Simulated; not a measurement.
# TlBr: energy along a strain

TlBr, Pm-3m, a = 3.970 Å (as given, not relaxed at this level: -1.0 GPa). The program: PBEsol, PAW, 420 eV, Γ-centred 8×8×8 mesh on 2 atoms, Gaussian smearing 0.05 eV; no spin polarisation. Cell vectors (Å): 3.970 0.000 0.000; 0.000 3.970 0.000; 0.000 0.000 3.970. The cell is strained by x per cent times the pattern (1 0 0 0 0 0) in the order xx yy zz yz xz xy (engineering shears), with fractional coordinates held. y is the free energy over the start, V0 = 31.285 Å³/atom.

```
x (%) y (meV/atom)
-6.00             ?
-4.50         -0.93
-3.00         -2.51
-1.50         -2.15
 0.00          0.00
 1.50          3.80
 3.00          9.14
 4.50         15.92
 5.25         19.83
 6.00         24.07
```

Q: Fit y = c1 x + c2 x² + c3 x³ to the other rows, get the stiffness along the pattern, and predict the missing energy.

A: Least squares on the rows shown. y = 1.9887 x + 0.37017 x² − 0.0055745 x³. The clamped-ion stiffness p·C·p = 2 × 3.702 eV × 160.2 / 31.285 Å³ = 38 GPa, which is C11 in these axes (second derivative at the start, which stands under stress). At x = -6.00 the fit asked for gives 2.60 meV/atom. The run gave 2.77 meV/atom, so the fit is 0.17 meV/atom too low, 0.64 % of the span of the series, against an rms of 0.02 meV/atom on the fitted rows. The row lies outside the fitted range. With a term in x⁴ added, a fit to the same known rows predicts 2.77 meV/atom, so most of the miss is curvature that the known rows already hold.

Spin–orbit coupling is left out, which can shift energies with elements as heavy as these.

Time and hardware: 10 of the runs behind this (PBEsol single point; inputs of 2 atoms) took 3.5 to 7 s of wall time each (median 6.4 s), on one thread (processor not recorded). The program was a development build.
